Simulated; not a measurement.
**Ta2C: a sublattice moved along a line**

The calculation used DFT r2SCAN, scalar-relativistic, plane waves, PAW. Settings: plane waves to 500 eV, k-mesh 18×18×10 (Γ-centred), Gaussian smearing 0.15 eV. Spin–orbit coupling is left out, which can shift energies with elements as heavy as these. No spin polarisation. Energies are free energies at this smearing, counted from the undisturbed cell; pressure is positive in compression.

Reference structure (relaxed at this level):

```
Ta C
1.0
     3.11016    0.00000    0.00000
    -1.55508    2.69348    0.00000
     0.00000    0.00000    4.94230
Ta C
2 1
Direct
  0.33333 0.66667 0.25356
  0.66667 0.33333 0.74644
  0.00000 0.00000 0.00000
```

Every Ta atom is moved by x along the Cartesian unit vector (0.000, 0.000, 1.000); the cell and all other atoms stay fixed. The cell is metallic on the mesh throughout.

```tsv
x (Å)	ΔE (meV/cell)	force along x on the moved atoms (eV/Å)	pressure (GPa)
-0.5000	2028.8	7.67	19.1
-0.2500	?	?	5.1
0.0000	0.0	0.00	0.0
0.1250	132.7	-2.12	1.3
0.3750	1166.2	-6.06	11.2
0.4375	1572.1	-6.92	15.0
```

By symmetry 0.5000 repeats -0.5000, -0.3750 repeats 0.3750, 0.2500 repeats -0.2500, -0.1250 repeats 0.1250 in energy; the slope of the energy along the path changes sign there.

Question: Give the withheld values.

Answer: ΔE (meV/cell) at x (Å) = -0.2500: 525.7; force along x on the moved atoms (eV/Å) at x (Å) = -0.2500: 4.16.

Cost: 6 runs of about 7.3 core-minutes in all, on Intel Xeon Processor @ 2.50GHz (Skylake/Cascade Lake) (shared hosts).